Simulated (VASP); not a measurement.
# CsCl in VASP: one cell, several levels of theory

CsCl in the database structure, under -1.0 % biaxial strain in x and y, z held is computed at one geometry. Runs: PBE, r2SCAN. The results are then set beside those of the unnamed code for the same cell.

Program: VASP 6.6.1. PAW datasets, plane waves. The values are computed, spin-unpolarised, and not measurements.

**1. The cell**

The cell comes from an earlier relaxation with r2SCAN in another program, then strained, with the atoms relaxed again.

The symmetry is I4/mmm (No. 139, tetragonal); conventional cell a = 4.901 Å, c = 7.004 Å, 42.06 Å³ an atom. Near Cs stand 6 Cl at 3.47–3.50 Å; near Cl stand 6 Cs at 3.47–3.50 Å.

Coordinates:

```xyz
2
Lattice="0.0000 3.4657 3.5021 3.4657 0.0000 3.5021 3.4657 3.4657 0.0000" Properties=species:S:1:pos:R:3 pbc="T T T"
Cs    0.0000    0.0000    0.0000
Cl    3.4657    3.4657    3.5021
```

**2. PBE**

Input file INCAR:

```
ENCUT = 520.000000
SIGMA = 0.020000
EDIFF = 1.00e-07
GGA = PE
PREC = Accurate
IBRION = -1
ISIF = 2
ISMEAR = -1
NBANDS = 15
NELM = 120
NSW = 0
LASPH = .TRUE.
LCHARG = .TRUE.
LELF = .TRUE.
LWAVE = .FALSE.
LREAL = .FALSE.
```

Input file KPOINTS:

```
KPOINTS created by Atomic Simulation Environment
0
Gamma
6 6 6
0 0 0
```

Input file KPOINTS_OPT:

```
special points
7
Reciprocal
0.0000000000 0.0000000000 0.0000000000 1
0.5000000000 0.0000000000 0.5000000000 1
0.6250000000 0.2500000000 0.6250000000 1
0.3750000000 0.3750000000 0.7500000000 1
0.5000000000 0.5000000000 0.5000000000 1
0.5000000000 0.2500000000 0.7500000000 1
0.0000000000 0.5000000000 0.5000000000 1
```

Input file POSCAR:

```
Cs Cl
 1.0000000000000000
     0.0000000000000000    3.4656735410000001    3.5020953324000001
     3.4656735410000001    0.0000000000000000    3.5020953324000001
     3.4656735410000001    3.4656735410000001    0.0000000000000000
 Cs  Cl
   1   1
Cartesian
  0.0000000000000000  0.0000000000000000  0.0000000000000000
  3.4656735409999997  3.4656735409999997  3.5020953324000001
```

The run uses the recommended PBE PAW datasets (16 valence electrons a neutral cell).

Started as:

```bash
$ mpirun -np 1 vasp_std
```

Printed to the terminal (iteration lines stand in OSZICAR):

```text
POSCAR found type information on POSCAR CsCl
 POSCAR found :  2 types and       2 ions
 LDA part: xc-table for (Slater+PW92), standard interpolation
 POSCAR, INCAR and KPOINTS ok, starting setup
 FFT: planning ... GRIDC
 FFT: planning ... GRID_SOFT
 FFT: planning ... GRID
 WAVECAR not read
 entering main loop
 Start KPOINTS_OPT (optional k-point list driver)
k-point batch [1-7\7]
```

OSZICAR:

```text
N       E                     dE             d eps       ncg     rms          rms(c)
DAV:   1     0.905589875118E+02    0.90559E+02   -0.64367E+03   900   0.892E+02
DAV:   2     0.524837308779E+00   -0.90034E+02   -0.81300E+02  1337   0.155E+02
DAV:   3    -0.698420232467E+01   -0.75090E+01   -0.74736E+01  1180   0.498E+01
DAV:   4    -0.706228008727E+01   -0.78078E-01   -0.78064E-01  1103   0.609E+00
DAV:   5    -0.706327337523E+01   -0.99329E-03   -0.99327E-03  1222   0.713E-01    0.248E+00
DAV:   6    -0.663804640480E+01    0.42523E+00   -0.58069E-01  1089   0.391E+00    0.178E+00
DAV:   7    -0.660789673187E+01    0.30150E-01   -0.17673E-01  1125   0.204E+00    0.117E+00
DAV:   8    -0.662355565247E+01   -0.15659E-01   -0.19232E-02   942   0.893E-01    0.216E-01
DAV:   9    -0.662500379688E+01   -0.14481E-02   -0.38759E-03  1103   0.317E-01    0.129E-01
DAV:  10    -0.662596161293E+01   -0.95782E-03   -0.81811E-04   900   0.183E-01    0.298E-02
DAV:  11    -0.662599818952E+01   -0.36577E-04   -0.54687E-05  1110   0.469E-02    0.987E-03
DAV:  12    -0.662600719897E+01   -0.90094E-05   -0.14647E-05   928   0.260E-02    0.207E-03
DAV:  13    -0.662600741198E+01   -0.21301E-06   -0.25582E-07  1193   0.318E-03    0.189E-03
DAV:  14    -0.662600751754E+01   -0.10556E-06   -0.23552E-07   955   0.301E-03    0.266E-04
DAV:  15    -0.662600748777E+01    0.29766E-07   -0.84449E-09   779   0.681E-04
   1 F= -.66260075E+01 E0= -.66260075E+01  d E =-.435161E-10
       N       E                     dE             ncg
DAV:   1     0.292014153301E+03   -0.29582E+04      210
DAV:   2    -0.364163742713E+03   -0.65618E+03      320
DAV:   3    -0.420989357598E+03   -0.56826E+02      273
DAV:   4    -0.421649290466E+03   -0.65993E+00      231
DAV:   5    -0.421657098359E+03   -0.78079E-02      280
DAV:   6    -0.421657260686E+03   -0.16233E-03      259
DAV:   7    -0.421657264569E+03   -0.38831E-05      273
DAV:   8    -0.421657264666E+03   -0.96836E-07      243
```

The lines after F= are the extra pass for the points of KPOINTS_OPT, at fixed density; their E is not a total energy.

From OUTCAR:

```text
k-points           NKPTS =     30   k-points in BZ     NKDIM =     30   number of bands    NBANDS=     15

   NELECT =      16.0000    total number of electrons

   dimension x,y,z NGX =    40 NGY =   40 NGZ =   36
   dimension x,y,z NGXF=    80 NGYF=   80 NGZF=   72

  energy-cutoff  :      520.00
  volume of cell :       84.13
      direct lattice vectors                 reciprocal lattice vectors
     0.000000000  3.465673541  3.502095332    -0.144272100  0.144272100  0.142771670
     3.465673541  0.000000000  3.502095332     0.144272100 -0.144272100  0.142771670
     3.465673541  3.465673541  0.000000000     0.144272100  0.144272100 -0.142771670

 k-points in reciprocal lattice and weights: KPOINTS created by Atomic Simulation Env
   0.00000000  0.00000000  0.00000000       0.005
   0.16666667  0.00000000  0.00000000       0.037
   0.33333333  0.00000000  0.00000000       0.037
   0.50000000  0.00000000  0.00000000       0.019
   0.16666667  0.16666667  0.00000000       0.009
   0.33333333  0.16666667  0.00000000       0.037
   0.50000000  0.16666667  0.00000000       0.037
  -0.33333333  0.16666667  0.00000000       0.037
[... 22 more k-points ...]

 E-fermi :  -1.0328

 k-point     1 :       0.0000    0.0000    0.0000
  band No.  band energies     occupation
      1     -20.3847      2.00000
      2     -13.3827      2.00000
      3      -7.1003      2.00000
      4      -7.1003      2.00000
      5      -7.0958      2.00000
      6      -1.5161      2.00000
      7      -1.4949      2.00000
      8      -1.4949      2.00000
      9       3.4980      0.00000
     10       5.5238      0.00000
     11       5.5811      0.00000
     12       5.5811      0.00000
     13       6.4630      0.00000
     14       6.5200      0.00000
     15       9.4027      0.00000

 k-point     2 :       0.1667    0.0000    0.0000
  band No.  band energies     occupation
      1     -20.3754      2.00000
      2     -13.3994      2.00000
      3      -7.1276      2.00000
      4      -7.1018      2.00000
      5      -7.1017      2.00000
      6      -1.6935      2.00000
      7      -1.6038      2.00000
      8      -1.5955      2.00000
      9       4.0793      0.00000
     10       5.4562      0.00000
     11       5.8552      0.00000
     12       5.8878      0.00000
     13       6.8619      0.00000
     14       6.9262      0.00000
     15      10.3260      0.00000

 k-point     3 :       0.3333    0.0000    0.0000
  band No.  band energies     occupation
      1     -20.3565      2.00000
      2     -13.4330      2.00000
      3      -7.1851      2.00000
      4      -7.1099      2.00000
      5      -7.1047      2.00000
      6      -2.0133      2.00000
      7      -1.7842      2.00000
      8      -1.7826      2.00000
      9       5.2262      0.00000
     10       5.6923      0.00000
     11       6.6723      0.00000
     12       6.6967      0.00000
     13       7.8909      0.00000
     14       7.9672      0.00000
     15      10.5922      0.00000

 k-point     4 :       0.5000    0.0000    0.0000
  band No.  band energies     occupation
      1     -20.3469      2.00000
      2     -13.4498      2.00000
      3      -7.2137      2.00000
      4      -7.1139      2.00000
      5      -7.1059      2.00000
      6      -2.1521      2.00000
      7      -1.8731      2.00000
      8      -1.8667      2.00000
      9       5.5259      0.00000
     10       6.4034      0.00000
     11       7.2885      0.00000
     12       7.3160      0.00000
     13       9.1417      0.00000
     14       9.2016      0.00000
     15       9.4860      0.00000

 k-point     5 :       0.1667    0.1667    0.0000
  band No.  band energies     occupation
      1     -20.3728      2.00000
      2     -13.3982      2.00000
      3      -7.1434      2.00000
      4      -7.1434      2.00000
      5      -7.1032      2.00000
      6      -1.8422      2.00000
      7      -1.5013      2.00000
      8      -1.5013      2.00000
      9       4.1545      0.00000
     10       4.9932      0.00000
     11       6.2136      0.00000
     12       6.2136      0.00000
     13       6.7206      0.00000
     14       7.2168      0.00000
     15      10.5580      0.00000

 k-point     6 :       0.3333    0.1667    0.0000
  band No.  band energies     occupation
      1     -20.3577      2.00000
      2     -13.4160      2.00000
      3      -7.2043      2.00000
      4      -7.1667      2.00000
      5      -7.1571      2.00000
      6      -1.9448      2.00000
      7      -1.6358      2.00000
      8      -1.5959      2.00000
      9       4.8887      0.00000
     10       5.0630      0.00000
     11       6.8472      0.00000
     12       6.9718      0.00000
     13       7.3566      0.00000
     14       7.9488      0.00000
     15      10.7031      0.00000

 k-point     7 :       0.5000    0.1667    0.0000
  band No.  band energies     occupation
      1     -20.3450      2.00000
      2     -13.4349      2.00000
      3      -7.2723      2.00000
      4      -7.1852      2.00000
      5      -7.1491      2.00000
      6      -1.9810      2.00000
      7      -1.7722      2.00000
      8      -1.7717      2.00000
      9       5.3421      0.00000
     10       6.0025      0.00000
     11       7.2230      0.00000
     12       7.5337      0.00000
     13       8.6582      0.00000
     14       8.6694      0.00000
     15       9.1861      0.00000

 k-point     8 :      -0.3333    0.1667    0.0000
  band No.  band energies     occupation
      1     -20.3476      2.00000
      2     -13.4361      2.00000
      3      -7.2674      2.00000
      4      -7.1717      2.00000
      5      -7.1074      2.00000
      6      -2.0560      2.00000
      7      -1.8581      2.00000
      8      -1.6379      2.00000
      9       5.4661      0.00000
     10       5.7833      0.00000
     11       6.9610      0.00000
     12       7.0039      0.00000
     13       8.5826      0.00000
     14       8.7052      0.00000
     15       9.4632      0.00000

 k-point     9 :      -0.1667    0.1667    0.0000
  band No.  band energies     occupation
      1     -20.3628      2.00000
      2     -13.4183      2.00000
      3      -7.1897      2.00000
      4      -7.1357      2.00000
      5      -7.0835      2.00000
      6      -1.9338      2.00000
      7      -1.7755      2.00000
      8      -1.5379      2.00000
      9       4.7473      0.00000
     10       5.3088      0.00000
     11       6.1665      0.00000
     12       6.6469      0.00000
     13       7.3065      0.00000
     14       7.7646      0.00000
     15      10.9570      0.00000

 k-point    10 :       0.3333    0.3333    0.0000
  band No.  band energies     occupation
      1     -20.3501      2.00000
      2     -13.4021      2.00000
      3      -7.3344      2.00000
      4      -7.2291      2.00000
      5      -7.2291      2.00000
      6      -1.7982      2.00000
      7      -1.4876      2.00000
      8      -1.4876      2.00000
      9       4.2901      0.00000
     10       5.2581      0.00000
     11       7.1991      0.00000
     12       7.7907      0.00000
     13       7.7907      0.00000
     14       7.9406      0.00000
     15      10.0317      0.00000

 k-point    11 :       0.5000    0.3333    0.0000
  band No.  band energies     occupation
      1     -20.3411      2.00000
      2     -13.4050      2.00000
      3      -7.4485      2.00000
      4      -7.2499      2.00000
      5      -7.2320      2.00000
      6      -1.6450      2.00000
      7      -1.5826      2.00000
      8      -1.5703      2.00000
      9       4.4264      0.00000
     10       6.0738      0.00000
     11       7.1632      0.00000
     12       7.7097      0.00000
     13       8.4210      0.00000
     14       8.5440      0.00000
     15       9.1727      0.00000

 k-point    12 :      -0.3333    0.3333    0.0000
  band No.  band energies     occupation
      1     -20.3399      2.00000
      2     -13.4220      2.00000
      3      -7.4130      2.00000
      4      -7.2268      2.00000
      5      -7.1724      2.00000
      6      -1.8902      2.00000
      7      -1.7522      2.00000
      8      -1.5290      2.00000
      9       5.2080      0.00000
     10       6.1009      0.00000
     11       6.8315      0.00000
     12       7.7207      0.00000
     13       8.1201      0.00000
     14       8.5657      0.00000
     15      10.4131      0.00000

[... the tables of k-points 13 to 30 left out ...]

  Total        0.4452530      0.4452530      0.2830707      0.0000000     -0.0000000     -0.0000000
  in kB        8.4797716      8.4797716      5.3910357      0.0000000     -0.0000000     -0.0000000
  external PRESSURE =       7.4501930 kB  Pullay stress =       0.0000000 kB

 POSITION                                       TOTAL-FORCE (eV/Angst)
 -----------------------------------------------------------------------------------
      0.00000      0.00000      0.00000         0.000000     -0.000000      0.000000
      3.46567      3.46567      3.50210         0.000000      0.000000     -0.000000
 -----------------------------------------------------------------------------------
    total drift:                                0.000000     -0.000000      0.000000

  FREE ENERGIE OF THE ION-ELECTRON SYSTEM (eV)
  ---------------------------------------------------
  free  energy   TOTEN  =        -6.6260074878 eV

  energy  without entropy=       -6.6260074877  energy(sigma->0) =       -6.62600749
```

Hardware: 1 MPI rank of Intel Xeon Platinum 8488C, shared host.

The levels at the points of KPOINTS_OPT are read from vasprun.xml.

Band energies at the special points (eV, zero at the top of v, the last band that the electrons fill by count):

| point | v−1 | v | c | c+1 |
| --- | --- | --- | --- | --- |
| Γ | -0.03 | -0.03 | 4.96 | 6.99 |
| X | 0.00 | 0.00 | 5.48 | 7.41 |
| U | -0.19 | -0.02 | 6.19 | 7.99 |
| K | -0.19 | -0.05 | 6.22 | 7.99 |
| L | -0.41 | -0.40 | 6.99 | 7.87 |
| W | -0.05 | -0.03 | 6.90 | 6.91 |

The PBE gap is 4.96 eV and indirect (X to Γ), with 4.99 eV as the least direct one. Pressure: 0.75 GPa; the forces vanish within 0.01 eV/Å.

The maps below are laid out on this run's own conventional cell (a, b, c = 4.901, 4.901, 7.004 Å).

Density in a lattice plane of the grid's cell (edges 4.90 and 7.00 Å, at 0.000 of the third edge), which holds Cs and Cl.

Values in e/Å³, 12 rows by 8 columns:
```
 1.04  1.06  0.22  0.02  0.01  0.02  0.22  1.06
 0.45  0.25  0.06  0.01  0.00  0.01  0.06  0.25
 0.08  0.05  0.02  0.01  0.00  0.01  0.02  0.05
 0.32  0.18  0.05  0.01  0.00  0.01  0.05  0.18
 1.65  0.95  0.16  0.02  0.01  0.02  0.16  0.95
 0.00  1.60  0.26  0.03  0.01  0.03  0.26  1.60
 1.65  0.95  0.16  0.02  0.01  0.02  0.16  0.95
 0.32  0.18  0.05  0.01  0.00  0.01  0.05  0.18
 0.08  0.05  0.02  0.01  0.00  0.01  0.02  0.05
 0.45  0.25  0.06  0.01  0.00  0.01  0.06  0.25
 1.04  1.06  0.22  0.02  0.01  0.02  0.22  1.06
-1.34  1.09  0.37  0.03  0.01  0.03  0.37  1.09
```
Columns run along the first of these edges and rows up along the second, over one cell in 8 and 12 even steps from the bottom left corner. Atoms in the plane (fractional): Cs at (0.00, 0.00), Cl at (0.00, 0.50).

ELF in the same plane.

Ten even steps from ' ' (0.00) to '@' (0.90):
```
**%%@@@@%%==          ==%%@@@@%%
@@@@@@@@##--          --##@@@@@@
@@@@%%##==..          ..==##%%@@
++==--::                  ::--==
                                
====--::..              ..::--==
@@%%%%##++::          ::++##%%%%
@@@@@@%%##--          --##%%@@@@
##%%@@@@%%++..      ..++%%@@@@%%
::**@@@@%%++..      ..++%%@@@@**
##%%@@@@%%++..      ..++%%@@@@%%
@@@@@@%%##--          --##%%@@@@
@@%%%%##++::          ::++##%%%%
====--::..              ..::--==
                                
++==--::                  ::--==
@@@@%%##==..          ..==##%%@@
@@@@@@@@##--          --##@@@@@@
**%%@@@@%%==          ==%%@@@@%%
..++@@@@@@++          ++@@@@@@++
```
Columns run along the first of these edges and rows up along the second, over one cell in 16 and 20 even steps from the bottom left corner. Atoms in the plane (fractional): Cs at (0.00, 0.00), Cl at (0.00, 0.50).

Both are smooth fields of the valence electrons: close to the nuclei they are not physical.

Maxima of ELF outside the ion cores: 0.88 in the shell around Cl, 0.8 Å from Cl.

(Continued in part 2 of 2.)

Wall times with 2 atoms in the input: PBE single point, 59 s; r2SCAN single point, 2.7 min. They ran on one MPI rank of Intel Xeon Platinum 8488C. The times give a sense of scale, and aren't a controlled comparison. The machines were shared, so the times are rough.
